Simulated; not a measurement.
# Al2Si2H4O9: Field gradients at the nuclei

The cell is a computed structure from the Materials Project (it need not be an observed phase).

```cif
data_Al2Si2H4O9
_symmetry_space_group_name_H-M 'Cc'
_symmetry_Int_Tables_number 9
_cell_length_a 5.2152
_cell_length_b 9.0575
_cell_length_c 14.5899
_cell_angle_alpha 90.000
_cell_angle_beta 96.422
_cell_angle_gamma 90.000
loop_
_atom_site_label
_atom_site_type_symbol
_atom_site_symmetry_multiplicity
_atom_site_Wyckoff_symbol
_atom_site_fract_x
_atom_site_fract_y
_atom_site_fract_z
Al1 Al 4 a 0.5856 0.7545 0.2692
Al3 Al 4 a 0.5799 0.4190 0.2709
Si5 Si 4 a 0.4865 0.9010 0.4606
Si7 Si 4 a 0.5000 0.5727 0.4613
H9 H 4 a 0.5071 0.1831 0.3460
H11 H 4 a 0.7039 0.2589 0.1417
H13 H 4 a 0.6914 0.9476 0.1482
H15 H 4 a 0.2182 0.0830 0.1436
O17 O 4 a 0.5399 0.7378 0.5081
O19 O 4 a 0.2424 0.9719 0.5084
O21 O 4 a 0.7343 0.0059 0.4950
O23 O 4 a 0.4205 0.8907 0.3497
O25 O 4 a 0.4948 0.5822 0.3502
O27 O 4 a 0.4143 0.2767 0.3439
O29 O 4 a 0.2571 0.7808 0.2063
O31 O 4 a 0.7557 0.8940 0.2034
O33 O 4 a 0.1738 0.0855 0.2065
```

One atom of each set is listed; the run and its k-mesh use a cell of 34 atoms with edges of 5.23, 5.23, 14.59 Å.

Computed with an electronic-structure code: DFT, r2SCAN, plane waves and PAW, scalar-relativistic, 500 eV cutoff, Γ-centred 5×5×2 k-points, Fermi–Dirac smearing 0.02 eV.

C_Q = eQV_zz/h, which is 24.18 MHz for Q = 1 b and V_zz = 10²¹ V/m²; η = (V_xx − V_yy)/V_zz.

²⁷Al: I = 5/2, Q = 146.6 mb; H-2: I = 1, Q = 2.858 mb; ¹⁷O: I = 5/2, Q = -25.58 mb. Quadrupole moments are those of Pyykkö's year-2017 table.

| site | atoms | first shell | V_zz (10²¹ V/m²) | η | C_Q (MHz) |
| --- | --- | --- | --- | --- | --- |
| Al1 | 2 | 6 O at 1.87–2.04 Å | -0.99 | 1.00 | -3.51 |
| Al3 | 2 | 6 O at 1.87–2.02 Å | 0.84 | 1.00 | 2.99 |
| Si5 | 2 | 4 O at 1.62–1.65 Å | -1.40 | 0.49 | – |
| Si7 | 2 | 4 O at 1.62–1.65 Å | -1.29 | 0.42 | – |
| H9 | 2 | 1 O at 0.97 Å | 4.04 | 0.05 | 0.279 |
| H11 | 2 | 1 O at 0.97 Å; also 1 O at 2.04 Å | 3.95 | 0.06 | 0.273 |
| H13 | 2 | 1 O at 0.97 Å; also 1 O at 2.31 Å | 4.27 | 0.06 | 0.295 |
| H15 | 2 | 1 O at 0.97 Å; also 1 O at 2.05 Å | 3.99 | 0.06 | 0.276 |
| O17 | 2 | 2 Si at 1.64–1.65 Å, angle 129°; also 1 H at 2.04 Å | 8.19 | 0.61 | -5.07 |
| O19 | 2 | 2 Si at 1.65 Å, angle 129°; also 1 H at 2.05 Å | 8.14 | 0.62 | -5.04 |
| O21 | 2 | 2 Si at 1.64 Å, angle 142° | 9.04 | 0.31 | -5.59 |
| O23 | 2 | 1 Si at 1.62 Å, 2 Al at 1.97–2.02 Å | 5.68 | 0.99 | -3.52 |
| O25 | 2 | 1 Si at 1.62 Å, 2 Al at 1.96–2.04 Å | -5.74 | 0.99 | 3.55 |
| O27 | 2 | 1 H at 0.97 Å, 2 Al at 1.94 Å | 12.66 | 0.48 | -7.83 |
| O29 | 2 | 1 H at 0.97 Å, 2 Al at 1.87 Å | 12.62 | 0.64 | -7.80 |
| O31 | 2 | 1 H at 0.97 Å, 2 Al at 1.87 Å | 13.25 | 0.59 | -8.19 |
| O33 | 2 | 1 H at 0.97 Å, 2 Al at 1.87 Å | 12.63 | 0.65 | -7.81 |

At H9, H11, H13 and H15 V_zz points along its bond to O (within 2°) in each case. At O27, O29, O31 and O33 V_zz points along its shortest bond, to H (within 6°) in each case. At O17, O19 and O21 V_zz runs parallel to the line that joins its two neighbours (within 2°) in each case.

Si has no stable isotope with a ground-state quadrupole moment in the table, so no C_Q is given.

At this cell the r2SCAN pressure is -5 GPa, so with r2SCAN the cell would shrink if it were relaxed. The entry's cell may itself be off. The largest force is 0.5 eV/Å, so the atoms aren't at the calculated equilibrium and relaxing them would move these values. With these PAW files V_zz is typically within 2 to 3 % of all-electron values, but misses above 10 % occur on Al. Where η is near 1 the sign of V_zz means little.

The run behind this (34 atoms in its input) took 4.1 min of wall time on one thread of Arm Neoverse V1. Launch command: `dft run input.yaml --threads 1 --pin off --max-ram 2560MiB --backend cpu --events-out ev --progress --plain --runs-dir out`. The host was shared, and the program was a development build.
